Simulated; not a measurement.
## WS2 with Ta replacing W: do the settings matter for the field gradients?

Cell: a supercell of WS2 (space group P6_3/mmc) built from a COD entry (the entry's cell lengths or inner coordinates differ somewhat from later room-temperature determinations), with all atoms left at the host's positions.

Space group P-6m2 (No. 187); a = 9.5400, c = 12.5000 Å, γ = 120.00°.

| site | Wyckoff | site symmetry | x | y | z |
| --- | --- | --- | --- | --- | --- |
| Ta | 1a | -6m2 | 0.0000 | 0.0000 | 0.0000 |
| W2 | 6l | m.. | 0.0000 | 0.3333 | 0.0000 |
| W6 | 1c | -6m2 | 0.3333 | 0.6667 | 0.0000 |
| W8 | 1e | -6m2 | 0.6667 | 0.3333 | 0.0000 |
| W10 | 3k | mm2 | 0.1111 | 0.8889 | 0.5000 |
| W12 | 3k | mm2 | 0.1111 | 0.5556 | 0.5000 |
| W14 | 3k | mm2 | 0.4444 | 0.2222 | 0.5000 |
| S19 | 2g | 3m. | 0.0000 | 0.0000 | 0.3750 |
| S20 | 12o | 1 | 0.0000 | 0.3333 | 0.3750 |
| S24 | 2h | 3m. | 0.3333 | 0.6667 | 0.3750 |
| S26 | 2i | 3m. | 0.6667 | 0.3333 | 0.3750 |
| S28 | 6n | .m. | 0.1111 | 0.8889 | 0.8750 |
| S30 | 6n | .m. | 0.1111 | 0.5556 | 0.8750 |
| S32 | 6n | .m. | 0.4444 | 0.2222 | 0.8750 |

One atom of each set is listed.

Reference run. Method: Kohn–Sham DFT, PBE, plane waves and PAW, scalar-relativistic, 420 eV cutoff, Γ-centred 3×3×2 k-points, Fermi–Dirac smearing 0.01 eV, cell charge +1.

Q: The input is changed as follows: `hamiltonian.hubbard`: not typed → {sites: [{species: W, l: d, u_eff: 1.0}], double_counting: amf}; `accuracy`: not typed → high; `basis.ecutrho_ratio`: not typed → 6. What happens to V_zz (10²¹ V/m²) and η?

A: 

```tsv
site	V_zz reference	η reference	V_zz changed	η changed
Ta	-18.13	0.00	-18.36	0.00
W2	-15.26	0.35	-15.46	0.36
W6	-16.07	0.00	-16.33	0.00
W8	-16.21	0.00	-16.41	0.00
W10	-17.04	0.00	-17.37	0.00
W12	-16.90	0.00	-17.22	0.00
W14	-16.86	0.00	-17.19	0.00
S19	-4.46	0.00	-4.48	0.00
S20	-4.34	0.00	-4.36	0.00
S26	-4.34	0.00	-4.36	0.00
S28	-5.10	0.62	-5.04	0.62
S32	-4.21	0.06	-4.25	0.05
```

The largest change of V_zz is on W10, from -17.04 to -17.37. In per cent, |V_zz| changes by +1 on Ta, +1 to +2 on W, -1 to +1 on S (all sites that start above 2). The table leaves out 2 of the 14 sites, with |V_zz| up to 4.33; their tensors move by 0.03 at most along any direction. The statements above cover all sites. SCF iterations: 9 and 16. New warnings: filled band counts differ across k points.

On the reference run: The run isn't spin-polarised, and a state with spin may lie lower. The defect repeats with the cell of 54 atoms, so it feels its images: sites between two images don't show the values beside a lone defect, and zeros or small values of η there can come from the images' arrangement. S and W carry a gradient in the pure host already, so the values there aren't the defect's effect alone. A uniform background compensates the cell's charge. The defect cell has no gap above 0.1 eV on its mesh, so the values can hang on the smearing and the k-mesh. Without spin–orbit coupling the gradients at and beside Ta and W can be off by some per cent, at some sites by far more. The neighbours have not yet relaxed around the defect (largest force 0.56 eV/Å), and relaxing can change the values around it severalfold.

Cost: of two timed runs behind this (inputs of 54 atoms), the shorter took 82 s of wall time and the longer 2.5 min, on 4 threads of Arm Neoverse V2. Launch command: `dft run input.yaml --threads 4 --pin off --max-ram 8192MiB --backend cpu --events-out ev --progress --plain --runs-dir out`. The machines were shared, and the program was a development build.
